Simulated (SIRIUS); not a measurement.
# TiRh (Pm-3m) in SIRIUS: reference runs

Aim: a first look at TiRh with PBEsol, on the cell as given and on a disturbed one, and energy against volume gives the equilibrium volume and stiffness.

Program: SIRIUS, more than one build. These are calculated values, not measurements. Logs are shortened: lines on timing, memory, paths and dates and some standing lists are left out, and cuts for length are marked. The log counts tension as positive stress, the text compression.

**1. Starting point**

It takes space group Pm-3m (No. 221, cubic). Conventional cell: a = 3.115 Å, b = 3.115 Å, c = 3.115 Å, α = 90.00°, β = 90.00°, γ = 90.00°. Rh (site symmetry m-3m) has 8 Ti at 2.70 Å as nearest neighbours. Around Ti (site symmetry m-3m) lie 8 Rh at 2.70 Å.

The cell comes from a database or a generator and needn't be the stable form of this composition.

**2. Single point, PBEsol**

File sirius.json:

```json
{
  "control": {
    "processing_unit": "cpu",
    "verbosity": 2,
    "num_bands_to_print": 23,
    "print_forces": true,
    "print_stress": true
  },
  "parameters": {
    "electronic_structure_method": "pseudopotential",
    "xc_functionals": ["XC_GGA_X_PBE_SOL", "XC_GGA_C_PBE_SOL"],
    "gk_cutoff": 9.4,
    "pw_cutoff": 18.8,
    "ngridk": [9, 9, 9],
    "shiftk": [0, 0, 0],
    "smearing": "fermi_dirac",
    "smearing_width": 0.0018374661,
    "num_bands": 23,
    "num_mag_dims": 0,
    "num_dft_iter": 100,
    "energy_tol": 1e-08,
    "density_tol": 1e-06
  },
  "iterative_solver": {
    "type": "davidson",
    "min_tolerance": 1e-09,
    "tolerance_scale": [0.1, 0.25]
  },
  "mixer": {
    "type": "anderson",
    "beta": 0.7,
    "max_history": 8
  },
  "settings": {
    "tol_ne": 1e-10,
    "pseudo_grid_cutoff": 6.5
  },
  "unit_cell": {
    "lattice_vectors": [
      [5.886878602886, 0.0, 0.0],
      [0.0, 5.886878602886, 0.0],
      [0.0, 0.0, 5.886878602886]
    ],
    "atom_coordinate_units": "lattice",
    "atom_types": ["Rh", "Ti"],
    "atom_files": {
      "Rh": "Rh.json",
      "Ti": "Ti.json"
    },
    "atoms": {
      "Rh": [
        [0.0, 0.0, 0.0]
      ],
      "Ti": [
        [0.5, 0.5, 0.5]
      ]
    }
  }
}
```

Potentials or basis: PseudoDojo 0.4.1 PBEsol standard (scalar relativistic).

The run is started by

```bash
> upf_to_json Rh.upf
> upf_to_json Ti.upf
> OMP_NUM_THREADS=1 sirius.scf --input=sirius.json --output=out.json --task=0
```

The program printed:

```text
[info] SIRIUS version : 7.10.0
[info] number of MPI ranks           : 1
[info] MPI grid                      : 1 1
[info] maximum number of OMP threads : 1
[fft] FFT context for density and potential
[fft] =====================================
[fft]   comm size                             : 1
[fft]   plane wave cutoff                     : 18.8
[fft]   grid size                             : 40 40 40   total : 64000
[fft]   grid limits                           : -19 20   -19 20   -19 20
[fft]   number of G-vectors within the cutoff : 11492
[fft]   local number of G-vectors             : 11492
[fft]   number of G-shells                    : 640
[fft] FFT context for coarse grid
[fft] =====================================
[fft]   comm size                             : 1
[fft]   plane wave cutoff                     : 18.8
[fft]   grid size                             : 40 40 40   total : 64000
[fft]   grid limits                           : -19 20   -19 20   -19 20
[fft]   number of G-vectors within the cutoff : 11492
[fft]   local number of G-vectors             : 11492
[fft]   number of G-shells                    : 640
[unit cell] lattice vectors
[unit cell]   a1 :       5.8868786029      0.0000000000      0.0000000000
[unit cell]   a2 :       0.0000000000      5.8868786029      0.0000000000
[unit cell]   a3 :       0.0000000000      0.0000000000      5.8868786029
[unit cell] reciprocal lattice vectors
[unit cell]   b1 :       1.0673203460      0.0000000000      0.0000000000
[unit cell]   b2 :       0.0000000000      1.0673203460      0.0000000000
[unit cell]   b3 :       0.0000000000      0.0000000000      1.0673203460
[unit cell] unit cell volume :       204.01177767 [a.u.^3]
[unit cell] 1/sqrt(omega)    :         0.07001198
[unit cell] MT volume        :         0.00000000 ( 0.00%)
[unit cell] IT volume        :       204.01177767 (100.00%)
[unit cell] number of atom types : 2
[unit cell] type id : 0 symbol : Rh mt_radius :  15.670000 num_atoms : 1
[unit cell] type id : 1 symbol : Ti mt_radius :  15.850000 num_atoms : 1
[unit cell] total number of atoms : 2
[unit cell] number of symmetry classes : 2
[unit cell] number of PAW atoms : 0
[unit cell] atom id  type id  class id             position                      vector_field
[unit cell] ------------------------------------------------------------------------------------------
[unit cell]      0        0        0      0.00000   0.00000   0.00000      0.00000   0.00000   0.00000
[unit cell]      1        1        1      0.50000   0.50000   0.50000      0.00000   0.00000   0.00000
[unit cell] atom id         position (Cartesian, a.u.)
[unit cell] ---------------------------------------------
[unit cell]      0       0.000000    0.000000    0.000000
[unit cell]      1       2.943439    2.943439    2.943439
[unit cell] class id : 0 atom id : 0
[unit cell] class id : 1 atom id : 1
[unit cell] minimum bond length:     5.098186
[unit cell] total number of pseudo wave-functions: 20
[sym] space group number   : 221
[sym] international symbol : Pm-3m
[sym] Hall symbol          : -P 4 2 3
[sym] space group transformation matrix :
[sym]   1.0000  0.0000  0.0000
[sym]   0.0000  1.0000  0.0000
[sym]   0.0000  0.0000  1.0000
[sym] space group origin shift :
[sym]   0.0000  0.0000  0.0000
[sym] number of space group operations  : 48
[sym] number of magnetic group operations : 48
[sym] metric tensor error: 0.0000e+00
[... 293 lines left out ...]
[diagonalize] average number of iterations: 1.2
[diagonalize] Lowest band energies
[diagonalize] ik:    0   -2.223130   -1.433685   -1.042866   -1.042866   -1.042866   -0.560907   -0.560907   -0.560907    0.397359    0.484580    0.484580    0.588190    0.588190    0.588190    0.702367    0.702367    0.763843    0.763843    0.763843    0.985308    0.985308    0.985308    1.271499
[diagonalize] ik:    1   -2.223106   -1.433622   -1.043197   -1.042825   -1.042825   -0.561811   -0.560885   -0.560885    0.406134    0.488445    0.490323    0.586744    0.586744    0.590493    0.695687    0.704742    0.750790    0.750790    0.760232    0.950969    1.008861    1.008861    1.268720
[diagonalize] ik:    2   -2.223047   -1.433461   -1.044033   -1.042722   -1.042722   -0.564085   -0.560828   -0.560828    0.430789    0.499383    0.505560    0.583300    0.583300    0.596767    0.677703    0.709774    0.724161    0.724161    0.750675    0.881783    1.066670    1.066670    1.260956
[diagonalize] ik:    3   -2.222979   -1.433279   -1.044980   -1.042605   -1.042605   -0.566646   -0.560764   -0.560764    0.465176    0.514874    0.524708    0.579784    0.579784    0.604901    0.654348    0.700020    0.700020    0.709408    0.738858    0.818709    1.141429    1.141429    1.251882
[diagonalize] ik:    4   -2.222935   -1.433160   -1.045595   -1.042529   -1.042529   -0.568302   -0.560722   -0.560722    0.493926    0.528276    0.539841    0.577737    0.577737    0.611022    0.635901    0.686303    0.686303    0.695383    0.730361    0.788649    1.220221    1.220221    1.246345
[diagonalize] ...
[diagonalize] ik:   30   -2.222667   -1.432148   -1.045520   -1.045510   -1.043541   -0.566786   -0.566756   -0.562915    0.500302    0.524702    0.535640    0.536702    0.620823    0.633030    0.666401    0.674845    0.729886    0.757902    0.841116    0.861072    0.972911    1.017099    1.115482
[diagonalize] ik:   31   -2.222687   -1.432227   -1.044762   -1.044736   -1.044736   -0.565432   -0.565432   -0.565287    0.518082    0.535861    0.535861    0.568786    0.571652    0.571652    0.684570    0.684570    0.737848    0.737848    0.817901    0.960511    0.960511    0.997697    1.133914
[diagonalize] ik:   32   -2.222644   -1.432073   -1.045433   -1.044711   -1.044639   -0.566852   -0.565432   -0.565158    0.514332    0.531651    0.534085    0.570089    0.570776    0.612712    0.666241    0.678161    0.737014    0.752695    0.855874    0.902392    1.009323    1.018145    1.077836
[diagonalize] ik:   33   -2.222602   -1.431921   -1.045363   -1.045360   -1.044583   -0.566784   -0.566773   -0.565259    0.514821    0.530192    0.530488    0.563501    0.609289    0.613303    0.656059    0.667958    0.746016    0.758474    0.892598    0.921338    0.972111    1.019233    1.050270
[diagonalize] ik:   34   -2.222560   -1.431772   -1.045272   -1.045256   -1.045256   -0.566803   -0.566803   -0.566739    0.523312    0.527368    0.527368    0.600624    0.600624    0.604101    0.653020    0.653020    0.759040    0.759040    0.937566    0.980817    0.984699    0.984699    1.048206
[find] Charges and magnetic moments
[find] --------------------------------------------------------------------------------
[find] total charge          : 29.000000
[find] Energy
[find] --------------------------------------------------------------------------------
[find] valence_eval_sum               :      -9.71943185
[find] <rho|V^{XC}>                   :     -25.34998653
[find] <rho|E^{XC}>                   :     -27.44222571
[find] <mag|B^{XC}>                   :       0.00000000
[find] <rho|V^{H}>                    :      65.24045214
[find] one-electron contribution      :     -49.60989746 (Ha),     -99.21979492 (Ry)
[find] hartree contribution           :      32.62022607
[find] xc contribution                :     -27.44222571
[find] ewald contribution             :    -132.13621253
[find] PAW contribution               :       0.00000000
[find] smearing (-TS)                 :      -0.00106859
[find] SCF correction                 :      -0.00000090
[find] Total energy                   :    -176.56811053 (Ha),    -353.13622107 (Ry)
[find] Free energy (E-TS)             :    -176.56917913 (Ha),    -353.13835825 (Ry)
[find] band gap (eV)                  :       0.00000000
[find] Efermi                         :       0.67468701
[find] iteration : 12, RMS : 4.497242595479e-08, energy difference : -4.435065648067e-09
[find] Hartree energy of density residual : 2.375454420459e-13
[find] bands are converged : true
[find] iterative solver converged : true
[find] converged after 13 SCF iterations!
[find] Charges and magnetic moments
[find] --------------------------------------------------------------------------------
[find] total charge          : 29.000000
[find] Energy
[find] --------------------------------------------------------------------------------
[find] valence_eval_sum               :      -9.71943185
[find] <rho|V^{XC}>                   :     -25.34998653
[find] <rho|E^{XC}>                   :     -27.44222571
[find] <mag|B^{XC}>                   :       0.00000000
[find] <rho|V^{H}>                    :      65.24045214
[find] one-electron contribution      :     -49.60989746 (Ha),     -99.21979492 (Ry)
[find] hartree contribution           :      32.62022607
[find] xc contribution                :     -27.44222571
[find] ewald contribution             :    -132.13621253
[find] PAW contribution               :       0.00000000
[find] smearing (-TS)                 :      -0.00106859
[find] SCF correction                 :      -0.00000090
[find] Total energy                   :    -176.56811053 (Ha),    -353.13622107 (Ry)
[find] Free energy (E-TS)             :    -176.56917913 (Ha),    -353.13835825 (Ry)
[find] band gap (eV)                  :       0.00000000
[find] Efermi                         :       0.67468701
[ground_state] === stress tensor components [kbar] ===
[ground_state] === stress_kin ===
[ground_state] -59628.470084    0.000000    0.000000
[ground_state]     0.000000-59628.470084   -0.000000
[ground_state]     0.000000   -0.000000-59628.470084
[ground_state] === stress_har ===
[ground_state] -15680.795007    0.000000    0.000000
[ground_state]     0.000000-15680.795007   -0.000000
[ground_state]     0.000000   -0.000000-15680.795007
[ground_state] === stress_ewald ===
[ground_state] 63518.899507    0.000000   -0.000000
[ground_state]     0.00000063518.899507    0.000000
[ground_state]    -0.000000    0.00000063518.899507
[ground_state] === stress_vloc ===
[ground_state] 17188.955558    0.000000   -0.000000
[ground_state]     0.00000017188.955558    0.000000
[ground_state]    -0.000000    0.00000017188.955558
[ground_state] === stress_xc ===
[ground_state] -2873.205020    0.000000   -0.000000
[ground_state]     0.000000-2873.205020    0.000000
[ground_state]    -0.000000    0.000000-2873.205020
[ground_state] === stress_core ===
[ground_state] 13526.322114    0.000000    0.000000
[ground_state]     0.00000013526.322114    0.000000
[ground_state]     0.000000    0.00000013526.322114
[ground_state] === stress_nonloc ===
[ground_state] -15972.464885    0.000000   -0.000000
[ground_state]     0.000000-15972.464885    0.000000
[ground_state]    -0.000000    0.000000-15972.464885
[ground_state] === stress_us_nl ===
[ground_state] -15972.464885    0.000000   -0.000000
[ground_state]     0.000000-15972.464885    0.000000
[ground_state]    -0.000000    0.000000-15972.464885
[ground_state] === stress_total ===
[ground_state]    79.242182    0.000000    0.000000
[ground_state]     0.000000   79.242182   -0.000000
[ground_state]     0.000000   -0.000000   79.242182
[ground_state] ==== total Forces in Ha/bohr =====
[ground_state] atom:    0, force:       0.0000000      0.0000000      0.0000000
[ground_state] atom:    1, force:       0.0000000      0.0000000      0.0000000
[ground_state] ==== ultrasoft contribution from Qij =====
[ground_state] atom:    0, force:       0.0000000      0.0000000      0.0000000
[ground_state] atom:    1, force:       0.0000000      0.0000000      0.0000000
[ground_state] ==== non-local contribution from Beta-projector =====
[ground_state] atom:    0, force:       0.0000000      0.0000000      0.0000000
[ground_state] atom:    1, force:       0.0000000      0.0000000      0.0000000
[ground_state] ==== contribution from local potential =====
[ground_state] atom:    0, force:       0.0000000      0.0000000      0.0000000
[ground_state] atom:    1, force:       0.0000000      0.0000000      0.0000000
[ground_state] ==== contribution from core density =====
[ground_state] atom:    0, force:       0.0000000      0.0000000      0.0000000
[ground_state] atom:    1, force:       0.0000000      0.0000000      0.0000000
[ground_state] ==== Ewald forces from ions =====
[ground_state] atom:    0, force:       0.0000000      0.0000000      0.0000000
[ground_state] atom:    1, force:       0.0000000      0.0000000      0.0000000
[~DFT_ground_state] local op. applied: 24039
[~DFT_ground_state] evp. work count: 4231.82
[~DFT_ground_state] number of iterative solver steps: 1436
```

Run time: 62 s. Hardware: 1 thread of Arm Neoverse V1, shared host; peak memory 0.38 GiB.

Results:

```
Free energy            : -4804.6921 eV
Pressure               : -7.9 GPa
Band gap on the k mesh : none (metal or under the smearing width)
```

**3. Single point, PBEsol, 14.21 Å³/atom (volume scaled by 0.94)**

sirius.json: that of step 2 with these lines changed.

```diff
@@ -39,6 +39,7 @@
     "lattice_vectors": [
-      [5.886878602886, 0.0, 0.0],
-      [0.0, 5.886878602886, 0.0],
-      [0.0, 0.0, 5.886878602886]
+      [1.0, 0.0, 0.0],
+      [0.0, 1.0, 0.0],
+      [0.0, 0.0, 1.0]
     ],
+    "lattice_vectors_scale": 5.766704503,
     "atom_coordinate_units": "lattice",
```

Potentials or basis: PseudoDojo 0.4.1 PBEsol standard (scalar relativistic).

The run is started by

```bash
> upf_to_json Rh.upf
> upf_to_json Ti.upf
> OMP_NUM_THREADS=1 sirius.scf --input=sirius.json --output=out.json --task=0
```

Wall time 55 s (1 thread of Arm Neoverse V1, shared host); peak memory 0.37 GiB.

Results (log left out):

- Free energy: -4804.7155 eV
- Pressure: 4.3 GPa
- Band gap on the k mesh: none (metal or under the smearing width)

**4. Single point, PBEsol, 14.51 Å³/atom (volume scaled by 0.96)**

sirius.json: that of step 3 with these lines changed.

```diff
@@ -43,3 +43,3 @@
     ],
-    "lattice_vectors_scale": 5.766704503,
+    "lattice_vectors_scale": 5.8073164363,
     "atom_coordinate_units": "lattice",
```

The run is started by

```bash
> upf_to_json Rh.upf
> upf_to_json Ti.upf
> OMP_NUM_THREADS=1 sirius.scf --input=sirius.json --output=out.json --task=0
```

Wall time 57 s (1 thread of Arm Neoverse V1, shared host); peak memory 0.37 GiB.

Results (log left out):

```
Free energy            : -4804.7234 eV
Pressure               : -0.2 GPa
Band gap on the k mesh : none (metal or under the smearing width)
```

**5. Single point, PBEsol, 14.81 Å³/atom (volume scaled by 0.98)**

sirius.json: that of step 4 with these lines changed.

```diff
@@ -43,3 +43,3 @@
     ],
-    "lattice_vectors_scale": 5.8073164363,
+    "lattice_vectors_scale": 5.8473681601,
     "atom_coordinate_units": "lattice",
```

The run is started by

```bash
> upf_to_json Rh.upf
> upf_to_json Ti.upf
> OMP_NUM_THREADS=1 sirius.scf --input=sirius.json --output=out.json --task=0
```

Run time: 60 s. Hardware: 1 thread of Arm Neoverse V1, shared host; peak memory 0.38 GiB.

It converged, with:

```
Free energy            : -4804.7151 eV
Pressure               : -4.3 GPa
Band gap on the k mesh : none (metal or under the smearing width)
```

**6. Single point, PBEsol, 15.42 Å³/atom (volume scaled by 1.02)**

sirius.json: that of step 5 with these lines changed.

```diff
@@ -43,3 +43,3 @@
     ],
-    "lattice_vectors_scale": 5.8473681601,
+    "lattice_vectors_scale": 5.9258656902,
     "atom_coordinate_units": "lattice",
```

Potentials or basis: PseudoDojo 0.4.1 PBEsol standard (scalar relativistic).

The run is started by

```bash
> upf_to_json Rh.upf
> upf_to_json Ti.upf
> OMP_NUM_THREADS=1 sirius.scf --input=sirius.json --output=out.json --task=0
```

Wall time 61 s (1 thread of Arm Neoverse V1, shared host); peak memory 0.39 GiB.

The run converged. Its results:

```
Free energy            : -4804.6562 eV
Pressure               : -11.2 GPa
Band gap on the k mesh : none (metal or under the smearing width)
```

**7. Single point, PBEsol, 15.72 Å³/atom (volume scaled by 1.04)**

sirius.json: that of step 6 with these lines changed.

```diff
@@ -43,3 +43,3 @@
     ],
-    "lattice_vectors_scale": 5.9258656902,
+    "lattice_vectors_scale": 5.9643464157,
     "atom_coordinate_units": "lattice",
```

The run is started by

```bash
> upf_to_json Rh.upf
> upf_to_json Ti.upf
> OMP_NUM_THREADS=1 sirius.scf --input=sirius.json --output=out.json --task=0
```

Run time: 63 s. Hardware: 1 thread of Arm Neoverse V1, shared host; peak memory 0.4 GiB.

Results (log left out):

| Quantity | Value |
| --- | --- |
| Free energy | -4804.6087 eV |
| Pressure | -14.1 GPa |
| Band gap on the k mesh | none (metal or under the smearing width) |

**8. Single point, PBEsol, 16.02 Å³/atom (volume scaled by 1.06)**

sirius.json: that of step 7 with these lines changed.

```diff
@@ -43,3 +43,3 @@
     ],
-    "lattice_vectors_scale": 5.9643464157,
+    "lattice_vectors_scale": 6.0023369075,
     "atom_coordinate_units": "lattice",
```

The run is started by

```bash
> upf_to_json Rh.upf
> upf_to_json Ti.upf
> OMP_NUM_THREADS=1 sirius.scf --input=sirius.json --output=out.json --task=0
```

It took 63 s on 1 thread of Arm Neoverse V1, shared host; peak memory 0.4 GiB.

Results (log left out):

```
Free energy            : -4804.5509 eV
Pressure               : -16.7 GPa
Band gap on the k mesh : none (metal or under the smearing width)
```

**9. Equation of state, PBEsol**

Potentials or basis: PseudoDojo 0.4.1 PBEsol standard (scalar relativistic).

This step only gathers the single runs of the series.

Results:

- Equilibrium volume: 14.50 Å³/atom
- Bulk modulus: 208 GPa
- Pressure derivative of the bulk modulus: 4.5

Energy against volume, from the lowest point:
```
volume (Å³/atom)  energy (meV/atom)
          14.209               3.95
          14.511               0.00
          14.813               4.19
          15.116              15.66
          15.418              33.61
          15.720              57.37
          16.023              86.28
```

**10. Single point, PBEsol (atoms moved at random, drawn with an rms of 0.05 Å)**

sirius.json: that of step 8 with these lines changed.

```diff
@@ -25,4 +25,3 @@
     "type": "davidson",
-    "min_tolerance": 1e-09,
-    "tolerance_scale": [0.1, 0.25]
+    "min_tolerance": 1e-10
   },
@@ -43,3 +42,3 @@
     ],
-    "lattice_vectors_scale": 6.0023369075,
+    "lattice_vectors_scale": 5.8868786029,
     "atom_coordinate_units": "lattice",
@@ -52,6 +51,6 @@
       "Rh": [
-        [0.0, 0.0, 0.0]
+        [-0.009381, 0.009052, 0.015453]
       ],
       "Ti": [
-        [0.5, 0.5, 0.5]
+        [0.507496, 0.497384, 0.48607]
       ]
```

The run is started by

```bash
> upf_to_json Rh.upf
> upf_to_json Ti.upf
> OMP_NUM_THREADS=1 sirius.scf --input=sirius.json --output=out.json --task=0
```

It took 4 min on 1 thread of Intel Xeon 6975P-C (Granite Rapids), shared host; peak memory 2.1 GiB.

It converged, with:

```
Free energy            : -4804.6699 eV
Pressure               : -7.3 GPa
Largest force          : 0.403 eV/Å
Band gap on the k mesh : none (metal or under the smearing width)
```

Forces on the atoms (eV/Å):
```
Rh   0.191 -0.132 -0.329
Ti  -0.191  0.132  0.329
```

Stress tensor (GPa, compression positive):
```
-7.14 -0.06 -0.15
-0.06 -7.02  0.10
-0.15  0.10 -7.63
```

**11. Overview**

```tsv
task	cell	energy tol	density tol	mixer	mixing beta	max scf	gap on the mesh (eV)	pressure (GPa)
single point	as given	1e-08 Ha	1e-06	anderson	0.7	100	none	-7.9
equation of state	as given	-	-	-	-	-	-	-
single point	atoms moved at random, drawn with an rms of 0.05 Å	1e-08 Ha	1e-06	anderson	0.7	100	none	-7.3
```

Alike in all rows: level PBEsol; potentials or basis PseudoDojo 0.4.1 PBEsol standard (scalar relativistic); no spin polarisation; k mesh 9 × 9 × 9; cutoff (eV) 1202; smearing fermi-dirac 0.05 eV.

Total energies depend on the potentials used, so only differences within one code and one set of settings carry meaning.
